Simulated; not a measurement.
A run of the program is set up as follows.

The input input.yaml:

```yaml
crystal:
  lattice:
    - [4.06, 0.0, 0.0]
    - [-2.03, 3.5160631394, 0.0]
    - [0.0, 0.0, 5.13]
  atoms:
    - { symbol: Sb, position: [0.6666666667, 0.3333333333, 0.75] }
    - { symbol: Sb, position: [0.3333333333, 0.6666666667, 0.25] }
    - { symbol: Fe, position: [0.0, 0.0, 0.5], spin: 3.0 }
    - { symbol: Fe, position: [0.0, 0.0, 0.0], spin: 3.0 }
hamiltonian:
  xc: pbe
  pseudopotentials: { kind: paw }
magnetization:
  spin_polarized: true
kpoints:
  mp_grid: { grid: [8, 8, 5] }
scf:
  occupations: { method: gaussian, width: 0.02 }
output:
  forces: true
  stress: true
  eigenvalues: true
  write_density: true
  write_potential: true
  elf: true
  volumetric_format: npy
```

Potentials or basis: built-in PAW.

Launch:

```console
$ dft run input.yaml --threads 2 --pin off --max-ram 5632MiB --backend cpu --events-out ev --progress --plain --runs-dir out
```

Question: Estimate the net moment.

Answer: 3.09 μB per cell.

Question: Predict the band gap on the k mesh.

Answer: None (metal or under the smearing width).

Question: Predict the site moments.

Answer: Sb -0.07; Fe +1.66 μB.

Stress tensor (GPa, compression positive):
```
-2.87  0.00  0.00
 0.00 -2.87  0.00
 0.00  0.00 -5.34
```

 The run has no spin-orbit coupling, so splittings on Sb are missing.

Time and hardware: the PBE single point behind this (4 atoms in its input) took 7.1 s on 2 threads of Intel Xeon Platinum 8488C (Sapphire Rapids), with a peak memory of 0.52 GiB. The host was shared, and the program was a development build.
